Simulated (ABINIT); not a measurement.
A run of ABINIT 10.8.3 (patched build):

The input run.abi:

```
pp_dirpath "./"
pseudos "Ru.LDA_PW-JTH.xml, Nb.LDA_PW-JTH.xml"

acell 3*1.0
rprim
     5.2441042680     0.0000000000     0.0000000000
    -2.6220521340     4.5415275163     0.0000000000
     0.0000000000     0.0000000000    17.0326061181
ntypat 2
znucl 44 41
natom 4
typat 1 1 1 2
xred
     0.3333333333     0.6666666667     0.2350940000
     0.3333333333     0.6666666667     0.7649060000
     0.0000000000     0.0000000000     0.0000000000
     0.0000000000     0.0000000000     0.5000000000
chkprim 0
chksymtnons 0
tolsym 1.0e-6

ecut 16.0
pawecutdg 32.0

kptopt 1
ngkpt 11 11 3
nshiftk 1
shiftk 0.0 0.0 0.0

ixc 7

nband 37
occopt 3
tsmear 0.00183747

nstep 100
tolvrs 1.0e-9

iomode 3
prtwf 0
prtden 0
prteig 0
prtebands 0
enunit 2

ionmov 2
ntime 60
tolmxf 0.0005
optcell 2
dilatmx 1.08
ecutsm 0.5
```

Potentials or basis: JTH PAW LDA v2.0.

The run is started by

```sh
$ mpirun --bind-to none -np 4 abinit run.abi > log 2>&1
```

Hardware: 4 MPI ranks on Intel(R) Xeon(R) Platinum 8488C (Sapphire Rapids) (shared host).

Problem. How long does it take, and how much memory?

Solution. Run time: 3.7 min on 4 MPI ranks on Intel(R) Xeon(R) Platinum 8488C (Sapphire Rapids), with other jobs on the host, peak memory 0.4 GiB a rank. Counts: scf iterations 120, mpi ranks 4, k points 32, bands 37, plane waves 1577, ion steps 8.
